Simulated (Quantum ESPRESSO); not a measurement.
# YAu under changes of volume

One of the cells (22.540 Å³/atom); the others are scaled copies at fixed shape and fractional positions:

```xyz
2
Lattice="3.5590 0.0000 0.0000 0.0000 3.5590 0.0000 0.0000 0.0000 3.5590" Properties=species:S:1:pos:R:3 pbc="T T T"
Au    0.0000    0.0000    0.0000
Y     1.7795    1.7795    1.7795
```

- Program: Quantum ESPRESSO 7.5
- Functional: PBE
- Potentials or basis: SSSP 1.3 efficiency PBE
- Cutoff: 816 eV
- Density cutoff: 5987 eV
- k mesh: 8 × 8 × 8
- Occupations: fermi-dirac, width 0.05 eV
- Spin: no spin polarisation

```tsv
volume (Å³/atom)	energy over the lowest point (meV/atom)	pressure (GPa)
21.188	62.67	10.2
21.638	37.63	7.7
22.089	19.51	5.3
22.540	7.60	3.2
22.991	?	?
23.442	0.00	-0.4
23.892	3.25	-1.9
```

Question: What does the run at 22.991 Å³/atom give?

Answer: Energy over the lowest point 1.28 meV/atom; pressure 1.3 GPa.

Worked out: A Birch-Murnaghan fit of order 3 (a polynomial in V^(-2/3)) to the other rows has its minimum at 23.34 Å³/atom with B0 = V·E''(V) = 85 GPa and B' = 4.5. It gives 1.29 meV/atom at 22.991 Å³/atom, against the run's 1.28, and -dE/dV = 1.3 GPa, against 1.3.

Energies are extrapolated to zero smearing.

Time and hardware: 7 timed runs behind this (PBE single point; inputs of 2 atoms) took 31 to 37 s of wall time each (median 32 s), on one thread of Arm Neoverse V1. Launch command: `OMP_NUM_THREADS=1 pw.x -in pw.in > pw.out`. The hosts were shared with other jobs, which can slow a run.
